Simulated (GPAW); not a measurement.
# NdCd (Pm-3m) in GPAW: convergence with smearing width (eV)

Aim: find how far smearing width (eV) must go before the results for NdCd settle, at LDA. This setting moves, with any that are tied to it; all else stays.

Program: GPAW 26.7.0. These are calculated values, not measurements. Logs are shortened: lines on timing, memory, paths and dates and some standing lists are left out, and cuts for length are marked. The log counts tension as positive stress, the text compression.

## Step 1: Starting point

Symmetry: Pm-3m, No. 221, cubic system. Conventional cell: a = 3.845 Å, b = 3.845 Å, c = 3.845 Å, α = 90.00°, β = 90.00°, γ = 90.00°. Around Nd (site symmetry m-3m) lie 8 Cd at 3.33 Å. Cd (site symmetry m-3m) has 8 Nd at 3.33 Å as nearest neighbours.

The cell comes from a database or a generator and needn't be the stable form of this composition.

## Step 2: With smearing width (eV) 0.5

The input, run.py:

```python
from ase.dft.bandgap import bandgap
from ase.io import read, write
from ase.units import GPa
from gpaw import GPAW, PW

atoms = read('POSCAR')
atoms.set_initial_magnetic_moments([3.0, 0.0])

calc = GPAW(mode=PW(800),
            xc='LDA',
            kpts={'size': (5, 5, 5), 'gamma': True},
            occupations={'name': 'methfessel-paxton', 'width': 0.5, 'order': 1},
            nbands=27,
            convergence={'density': 1e-05, 'energy': 1e-05},
            maxiter=100,
            txt='gpaw.txt')
atoms.calc = calc
energy = atoms.get_potential_energy()
forces = atoms.get_forces()
stress = atoms.get_stress()
calc.write('gs.gpw')
write('result.traj', atoms)
print(f'Energy: {energy:.6f} eV')
print('Forces (eV/A):')
print(forces.round(4))
print('Stress (GPa):', (stress / GPa).round(3))
print('Moments:', calc.get_magnetic_moments().round(3))
print('Fermi level:', round(calc.get_fermi_level(), 4), 'eV')
print(f'Gap: {bandgap(calc)[0]:.4f} eV, direct: {bandgap(calc, direct=True)[0]:.4f} eV')
```

The input, POSCAR:

```
NdCd
1.0
    3.8446074700      0.0000000000      0.0000000000
    0.0000000000      3.8446074700      0.0000000000
    0.0000000000      0.0000000000      3.8446074700
Nd Cd
1 1
Direct
    0.5000000000      0.5000000000      0.5000000000
    0.0000000000      0.0000000000      0.0000000000
```

Potentials or basis: the program's PAW data sets (release 1.2.1) made for this functional, pw.

Command:

```
$ OMP_NUM_THREADS=1 python run.py
```

gpaw.txt:

```text
__  _  _
 | _ |_)|_||  |
 |__||  | ||/\| - 26.7.0

Input parameters:
  mode=PW(ecut=800.0),
  convergence={'density': 1e-05, 'energy': 1e-05},
  kpts=MonkhorstPack(size=(5, 5, 5), gamma=True),
  maxiter=100,
  nbands=27,
  occupations=Occupations(name='methfessel-paxton', width=0.5, order=1),
  xc=XC(name='LDA')

Diagonalizing LCAO Hamiltonian
Converting LCAO to pw mode
   .--------.
  /|        |
 * |        |
 | |   Nd   |
 | |        |
 | .--------.
 |/        /
 Cd-------*

Atoms  # Å, Bohr magnetons
|   | symbol |        x |        y |        z |    initial magnetic moments |
|---|--------|----------|----------|----------|-----------------------------|
| 0 |     Nd | 1.922304 | 1.922304 | 1.922304 | ( 0.0000,  0.0000,  3.0000) |
| 1 |     Cd | 0.000000 | 0.000000 | 0.000000 | ( 0.0000,  0.0000,  0.0000) |

Unit cell  # Å
| periodic |        x |        y |        z |  lengths |    angles |
|----------|----------|----------|----------|----------|-----------|
|      yes | 3.844607 | 0.000000 | 0.000000 | 3.844607 | 90.000000 |
|      yes | 0.000000 | 3.844607 | 0.000000 | 3.844607 | 90.000000 |
|      yes | 0.000000 | 0.000000 | 3.844607 | 3.844607 | 90.000000 |

Number of symmetries: 48
Symmetry operations  # r_c * U_cc + t_c -> r_c
|    | kind |            matrix            |
|----|------|------------------------------|
|  0 |  E   |  1, 0, 0,  0, 1, 0,  0, 0, 1 |
|  1 |  σ   |  1, 0, 0,  0, 1, 0,  0, 0,-1 |
|  2 |  σ   |  1, 0, 0,  0, 0, 1,  0, 1, 0 |
|  3 |  C4  |  1, 0, 0,  0, 0, 1,  0,-1, 0 |
|  4 |  C4  |  1, 0, 0,  0, 0,-1,  0, 1, 0 |
|  5 |  σ   |  1, 0, 0,  0, 0,-1,  0,-1, 0 |
|  6 |  σ   |  1, 0, 0,  0,-1, 0,  0, 0, 1 |
|  7 |  C2  |  1, 0, 0,  0,-1, 0,  0, 0,-1 |
|  8 |  σ   |  0, 1, 0,  1, 0, 0,  0, 0, 1 |
|  9 |  C2  |  0, 1, 0,  1, 0, 0,  0, 0,-1 |
| 10 |  C3  |  0, 1, 0,  0, 0, 1,  1, 0, 0 |
| 11 |  S6  |  0, 1, 0,  0, 0, 1, -1, 0, 0 |
| 12 |  S6  |  0, 1, 0,  0, 0,-1,  1, 0, 0 |
| 13 |  C3  |  0, 1, 0,  0, 0,-1, -1, 0, 0 |
| 14 |  C4  |  0, 1, 0, -1, 0, 0,  0, 0, 1 |
| 15 |  S4  |  0, 1, 0, -1, 0, 0,  0, 0,-1 |
| 16 |  C3  |  0, 0, 1,  1, 0, 0,  0, 1, 0 |
| 17 |  S6  |  0, 0, 1,  1, 0, 0,  0,-1, 0 |
| 18 |  σ   |  0, 0, 1,  0, 1, 0,  1, 0, 0 |
| 19 |  C4  |  0, 0, 1,  0, 1, 0, -1, 0, 0 |
| 20 |  C2  |  0, 0, 1,  0,-1, 0,  1, 0, 0 |
| 21 |  S4  |  0, 0, 1,  0,-1, 0, -1, 0, 0 |
| 22 |  S6  |  0, 0, 1, -1, 0, 0,  0, 1, 0 |
| 23 |  C3  |  0, 0, 1, -1, 0, 0,  0,-1, 0 |
| 24 |  S6  |  0, 0,-1,  1, 0, 0,  0, 1, 0 |
| 25 |  C3  |  0, 0,-1,  1, 0, 0,  0,-1, 0 |
| 26 |  C4  |  0, 0,-1,  0, 1, 0,  1, 0, 0 |
| 27 |  σ   |  0, 0,-1,  0, 1, 0, -1, 0, 0 |
| 28 |  S4  |  0, 0,-1,  0,-1, 0,  1, 0, 0 |
| 29 |  C2  |  0, 0,-1,  0,-1, 0, -1, 0, 0 |
| 30 |  C3  |  0, 0,-1, -1, 0, 0,  0, 1, 0 |
| 31 |  S6  |  0, 0,-1, -1, 0, 0,  0,-1, 0 |
| 32 |  C4  |  0,-1, 0,  1, 0, 0,  0, 0, 1 |
| 33 |  S4  |  0,-1, 0,  1, 0, 0,  0, 0,-1 |
| 34 |  S6  |  0,-1, 0,  0, 0, 1,  1, 0, 0 |
| 35 |  C3  |  0,-1, 0,  0, 0, 1, -1, 0, 0 |
| 36 |  C3  |  0,-1, 0,  0, 0,-1,  1, 0, 0 |
| 37 |  S6  |  0,-1, 0,  0, 0,-1, -1, 0, 0 |
| 38 |  σ   |  0,-1, 0, -1, 0, 0,  0, 0, 1 |
| 39 |  C2  |  0,-1, 0, -1, 0, 0,  0, 0,-1 |
| 40 |  σ   | -1, 0, 0,  0, 1, 0,  0, 0, 1 |
[... 86 lines left out ...]
    compensation charges:
      type: gauss
      rc: 0.38  # [Å]
      lmax: 2
    cutoffs:
      filter: 2.12  # [Å]
      core: 2.62  # [Å]
    projectors
    | kind |    occ | energy [eV] | rcut [Å] |
    |------|--------|-------------|----------|
    |   5s |  2.000 |      -5.950 |    1.191 |
    |   5p |  0.000 |      -1.328 |    1.228 |
    |   4d | 10.000 |     -11.904 |    1.164 |
    |    s |        |      21.261 |    1.191 |
    |    p |        |      25.883 |    1.228 |
    |    d |        |      15.307 |    1.164 |

    Using partial waves for Cd as LCAO basis

Reference energy: -413729.469726  # eV

eigensolver:
  PPCG
  Converge bands: occupied
  niter=2

density mixing:
  MSR1-Mixer
  Pratt-step length: 0.05
  Maximum mixing coefficient: 0.75
  Old densities: 10
  SVD Regularization: 0.005
  Good broyden scale: 1.0
  Trust region scale: 1.0
  Backstep threshold: 4.0
  History deletion threshold: 6.0
  Fourier metric: weight=20.0, sigma=0.015

occupation numbers:
  Methfessel-Paxton:
    width: 0.5000  # eV
    order: 1

poisson solver:
  ecut: 6400.0  # eV

xc functional:
  name: None

convergence criteria:
- Maximum integral of absolute [dens]ity change: 1e-05 electrons / valence electron
- Maximum [total energy] change in last 3 cyles: 1e-05 eV / valence electron
- Maximum integral of absolute [eigenst]ate change: 4e-08 eV^2 / valence electron
maximum number of iterations: 100

SCF iterations
|iter     | |      energy | eigst |  dens |  magmom |
|---------|-|-------------|-------|-------|---------|
|iter:   1| |  -16.892705 | -0.11 |       |  +3.0053|
|iter:   2| |   -9.564751 | -1.23 | -0.45 |  +2.8773|
|iter:   3| |   -9.421850 | -0.95 | -0.75 |  +2.8289|
|iter:   4| |   -8.313622 | -1.70 | -0.71 |  +2.9654|
|iter:   5| |   -8.301289 | -2.14 | -1.26 |  +3.3146|
|iter:   6| |   -8.306421 | -3.25 | -1.44 |  +3.5998|
|iter:   7| |   -8.310814 | -3.91 | -1.95 |  +3.7824|
|iter:   8| |   -8.309694 | -4.62 | -2.18 |  +3.8103|
|iter:   9| |   -8.309848 | -5.63 | -2.78 |  +3.8340|
|iter:  10| |   -8.309846c| -6.04 | -3.00 |  +3.8469|
|iter:  11| |   -8.309879c| -7.17 | -3.36 |  +3.8556|
|iter:  12| |   -8.309885c| -8.32c| -4.07 |  +3.8564|
|iter:  13| |   -8.309887c| -7.70c| -4.51 |  +3.8565|
|iter:  14| |   -8.309887c| -9.04c| -5.51c|  +3.8564|

Converged in 14 steps
Energy contributions relative to reference atoms: (reference = -413729.469726)

Energy contributions:
  Kinetic:         -30.380973
  Coulomb:          26.540088
  Zero:              1.382755
  External:          0.000000
  Xc:               -5.582930
  Entropy:          -0.403240
  Spinorbit:         0.000000
  ----------------------------
  Free energy:      -8.444300
  Extrapolated:     -8.309887

dipole moment: (-12.910098, -12.910098, -12.910098)  # |e|*Ang

Total magnetic moment: (0.000000, 0.000000, 3.856444)

Local magnetic moments
|        x |        y |        z |
|----------|----------|----------|
| 0.000000 | 0.000000 | 3.356876 |  # Nd   0
| 0.000000 | 0.000000 | 0.019889 |  # Cd   1

Fermi level: 8.166
Eigenvalues  # (at kpt = [0.000, 0.000, 0.000])
| band index |      eig [eV] | occ [0-1] |      eig [eV] | occ [0-1] |
|------------|---------------|-----------|---------------|-----------|
|          0 |       -29.246 |     1.000 |       -27.679 |     1.000 |
|        ... |               |           |               |           |
|          6 |        -0.285 |     1.000 |        -0.267 |     1.000 |
|          7 |        -0.285 |     1.000 |        -0.267 |     1.000 |
|          8 |        -0.285 |     1.000 |        -0.267 |     1.000 |
|          9 |         1.831 |     1.000 |         2.080 |     1.000 |
|         10 |         8.114 |     0.588 |         8.678 |    -0.027 |
|         11 |         8.114 |     0.588 |         8.678 |    -0.027 |
[... 8 lines left out ...]
|         20 |        12.354 |    -0.000 |        13.056 |    -0.000 |
|         21 |        12.354 |    -0.000 |        13.056 |    -0.000 |
|        ... |               |           |               |           |
|         26 |        19.717 |    -0.000 |        20.040 |    -0.000 |

No gap
No difference between direct/indirect transitions

Forces  # eV/Ang
|       x |        y |        z |
|---------|----------|----------|
| 0.00000 |  0.00000 |  0.00000 |  # Nd   0
| 0.00000 | -0.00000 | -0.00000 |  # Cd   1

Stress tensor  # eV/Ang^3
|        x |        y |        z |
|----------|----------|----------|
| 0.020229 | 0.000000 | 0.000000 |
| 0.000000 | 0.020229 | 0.000000 |
| 0.000000 | 0.000000 | 0.020229 |

# Writing to gs.gpw (mode='')
```

stdout:

```text
Energy: -8.309887 eV
Forces (eV/A):
[[ 0.  0.  0.]
 [ 0. -0. -0.]]
Stress (GPa): [3.241 3.241 3.241 0.    0.    0.   ]
Moments: [3.357 0.02 ]
Fermi level: 8.1661 eV
Gap: 0.0000 eV, direct: 0.0000 eV
```

It took 36 s on 1 thread of Arm Neoverse V2, shared host; peak memory 0.22 GiB.

What came out:

| Quantity | Value |
| --- | --- |
| Free energy | -8.4443 eV |
| Pressure | -3.2 GPa |
| Band gap on the k mesh | none (metal or under the smearing width) |
| Net moment | 3.86 μB per cell |
| Site moments | Nd +3.36; Cd +0.02 μB |

## Step 3: With smearing width (eV) 0.3

Changes to run.py since step 2:

```diff
@@ -11,3 +11,3 @@
             kpts={'size': (5, 5, 5), 'gamma': True},
-            occupations={'name': 'methfessel-paxton', 'width': 0.5, 'order': 1},
+            occupations={'name': 'methfessel-paxton', 'width': 0.3, 'order': 1},
             nbands=27,
```

POSCAR is that of step 2.

Potentials or basis: the program's PAW data sets (release 1.2.1) made for this functional, pw.

Command:

```
$ OMP_NUM_THREADS=1 python run.py
```

Wall time 36 s (1 thread of Arm Neoverse V2, shared host); peak memory 0.22 GiB.

What came out:

```yaml
Free_energy: -8.2962 eV
Pressure: -3.4 GPa
Band_gap_on_the_k_mesh: none (metal or under the smearing width)
Net_moment: 3.89 μB per cell
Site_moments: Nd +3.36; Cd +0.02 μB
```

## Step 4: With smearing width (eV) 0.2

Changes to run.py since step 3:

```diff
@@ -11,3 +11,3 @@
             kpts={'size': (5, 5, 5), 'gamma': True},
-            occupations={'name': 'methfessel-paxton', 'width': 0.3, 'order': 1},
+            occupations={'name': 'methfessel-paxton', 'width': 0.2, 'order': 1},
             nbands=27,
```

POSCAR is that of step 3.

Command:

```
$ OMP_NUM_THREADS=1 python run.py
```

Wall time 35 s (1 thread of Arm Neoverse V2, shared host); peak memory 0.22 GiB.

Results (log left out):

```
Free energy            : -8.2356 eV
Pressure               : -3.5 GPa
Band gap on the k mesh : none (metal or under the smearing width)
Net moment             : 3.92 μB per cell
Site moments           : Nd +3.37; Cd +0.03 μB
```

## Step 5: With smearing width (eV) 0.15

Changes to run.py since step 4:

```diff
@@ -11,3 +11,3 @@
             kpts={'size': (5, 5, 5), 'gamma': True},
-            occupations={'name': 'methfessel-paxton', 'width': 0.2, 'order': 1},
+            occupations={'name': 'methfessel-paxton', 'width': 0.15, 'order': 1},
             nbands=27,
```

POSCAR is that of step 4.

Command:

```
$ OMP_NUM_THREADS=1 python run.py
```

Wall time 39 s (1 thread of Arm Neoverse V2, shared host); peak memory 0.22 GiB.

The run converged. Its results:

- Free energy: -8.2109 eV
- Pressure: -3.6 GPa
- Band gap on the k mesh: none (metal or under the smearing width)
- Net moment: 3.93 μB per cell
- Site moments: Nd +3.37; Cd +0.03 μB

## Step 6: With smearing width (eV) 0.1

Changes to run.py since step 5:

```diff
@@ -11,3 +11,3 @@
             kpts={'size': (5, 5, 5), 'gamma': True},
-            occupations={'name': 'methfessel-paxton', 'width': 0.15, 'order': 1},
+            occupations={'name': 'methfessel-paxton', 'width': 0.1, 'order': 1},
             nbands=27,
```

POSCAR is that of step 5.

Potentials or basis: the program's PAW data sets (release 1.2.1) made for this functional, pw.

Command:

```
$ OMP_NUM_THREADS=1 python run.py
```

It took 39 s on 1 thread of Arm Neoverse V2, shared host; peak memory 0.22 GiB.

Results (log left out):

* Free energy: -8.1922 eV
* Pressure: -3.7 GPa
* Band gap on the k mesh: none (metal or under the smearing width)
* Net moment: 3.93 μB per cell
* Site moments: Nd +3.37; Cd +0.03 μB

## Step 7: With smearing width (eV) 0.05

Changes to run.py since step 6:

```diff
@@ -11,3 +11,3 @@
             kpts={'size': (5, 5, 5), 'gamma': True},
-            occupations={'name': 'methfessel-paxton', 'width': 0.1, 'order': 1},
+            occupations={'name': 'methfessel-paxton', 'width': 0.05, 'order': 1},
             nbands=27,
```

POSCAR is that of step 6.

Command:

```
$ OMP_NUM_THREADS=1 python run.py
```

Run time: 39 s. Hardware: 1 thread of Arm Neoverse V2, shared host; peak memory 0.22 GiB.

The run converged. Its results:

| Property | Result |
| --- | --- |
| Free energy | -8.1819 eV |
| Pressure | -3.8 GPa |
| Band gap on the k mesh | none (metal or under the smearing width) |
| Net moment | 3.92 μB per cell |
| Site moments | Nd +3.37; Cd +0.03 μB |

## Step 8: With smearing width (eV) 0.025

Changes to run.py since step 7:

```diff
@@ -11,3 +11,3 @@
             kpts={'size': (5, 5, 5), 'gamma': True},
-            occupations={'name': 'methfessel-paxton', 'width': 0.05, 'order': 1},
+            occupations={'name': 'methfessel-paxton', 'width': 0.025, 'order': 1},
             nbands=27,
```

POSCAR is that of step 7.

Command:

```
$ OMP_NUM_THREADS=1 python run.py
```

It took 39 s on 1 thread of Arm Neoverse V2, shared host; peak memory 0.22 GiB.

Results (log left out):

```
Free energy            : -8.1817 eV
Pressure               : -3.8 GPa
Band gap on the k mesh : none (metal or under the smearing width)
Net moment             : 3.92 μB per cell
Site moments           : Nd +3.37; Cd +0.03 μB
```

## Step 9: With smearing width (eV) 0.01

Changes to run.py since step 8:

```diff
@@ -11,3 +11,3 @@
             kpts={'size': (5, 5, 5), 'gamma': True},
-            occupations={'name': 'methfessel-paxton', 'width': 0.025, 'order': 1},
+            occupations={'name': 'methfessel-paxton', 'width': 0.01, 'order': 1},
             nbands=27,
```

POSCAR is that of step 8.

Potentials or basis: the program's PAW data sets (release 1.2.1) made for this functional, pw.

Command:

```
$ OMP_NUM_THREADS=1 python run.py
```

Run time: 38 s. Hardware: 1 thread of Arm Neoverse V2, shared host; peak memory 0.22 GiB.

Results (log left out):

| Item | Value |
| --- | --- |
| Free energy | -8.1826 eV |
| Pressure | -3.8 GPa |
| Band gap on the k mesh | none (metal or under the smearing width) |
| Net moment | 3.92 μB per cell |
| Site moments | Nd +3.37; Cd +0.03 μB |

## Step 10: The series at a glance

```tsv
smearing width (eV)	energy less the tightest run, at zero smearing (meV/atom)	pressure (GPa)	largest site moment (μB)	SCF cycles	CPU time (s)	peak memory (GiB)
0.5	-63.60	-3.24	3.36	14	36	0.22
0.3	-23.69	-3.42	3.36	14	36	0.22
0.2	-8.46	-3.54	3.37	14	35	0.22
0.15	-3.08	-3.62	3.37	15	39	0.22
0.1	0.25	-3.70	3.37	15	39	0.22
0.05	1.08	-3.76	3.37	15	39	0.22
0.025	0.25	-3.77	3.37	15	39	0.22
0.01	0.00	-3.77	3.37	15	38	0.22
```

Against the tightest run, the energy stays within 1 meV/atom from 0.025 on; the pressure stays within 0.1 GPa from 0.1 on; the largest site moment stays within 0.02 μB from 0.5 on. Narrower smearing needs a denser k mesh, so at a fixed mesh the narrowest width isn't the most accurate. The tightest run that finished is the yardstick and may itself not be fully converged.

Caveats: one-centre terms of the f shell are cut off; the magnetic or orbital state may not be the lowest; this smearing can pin the Fermi level at a band edge; spin-orbit coupling is left out, which moves the levels of the heavy elements; without U or exact exchange the f levels are misplaced, which can close gaps and shift moments and volumes.
